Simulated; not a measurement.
**HF: a sublattice moved along a line**

Theory: DFT LDA, scalar-relativistic, plane waves, PAW. Settings: plane waves to 420 eV, k-mesh 8×8×6 (Γ-centred), Gaussian smearing 0.05 eV. No spin polarisation. Energies are free energies at this smearing, counted from the undisturbed cell; pressure is positive in compression.

Reference structure (as given, not relaxed at this level; it stands at -3.0 GPa, and it needn't be the usual structure):

```
CELL_PARAMETERS angstrom
1.66877 -2.23199 0.00000
1.66877 2.23199 0.00000
0.00000 0.00000 5.18096
ATOMIC_POSITIONS crystal
H 0.55223 0.44777 0.45576
H 0.44777 0.55223 0.95576
F 0.74691 0.25309 0.38224
F 0.25309 0.74691 0.88224
```

The cell holds molecules and no dispersion correction was added, so their binding is poorly described.

Every H atom is moved by x along the Cartesian unit vector (0.707, 0.707, 0.000); the cell and all other atoms stay fixed.

```
  x (Å)  ΔE (meV/cell) force along x on the moved atoms (eV/Å) pressure (GPa) gap on the mesh (eV)
-0.5000              ?                                     6.38               ?                  4.45
-0.2500         1131.0                                     8.24             2.2                  5.72
 0.0000            0.0                                     0.00            -3.0                  6.41
 0.0625           76.3                                    -2.43            -2.7                  6.35
 0.1250          301.0                                    -4.72            -1.6                  6.21
 0.1875          660.5                                    -6.72             0.0                     ?
 0.3125         1677.3                                    -9.11             4.7                  5.41
 0.3750         2252.7                                    -9.15             7.3                  5.09
 0.4375         2801.2                                    -8.24             9.7                  4.77
```

By symmetry 0.5000 repeats -0.5000, -0.3750 repeats 0.3750, 0.2500 repeats -0.2500, -0.1250 repeats 0.1250 in energy; the slope of the energy along the path changes sign there.

Problem. Give the withheld values.

Solution. ΔE (meV/cell) at x (Å) = -0.5000: 3262.7; pressure (GPa) at x (Å) = -0.5000: 11.6; gap on the mesh (eV) at x (Å) = 0.1875: 5.99.

Run times: 8 of the runs behind this (LDA single point; inputs of 4 atoms) took 2.5 to 7.4 s of wall time each (median 6.5 s), on one thread (processor not recorded). The program was a development build.
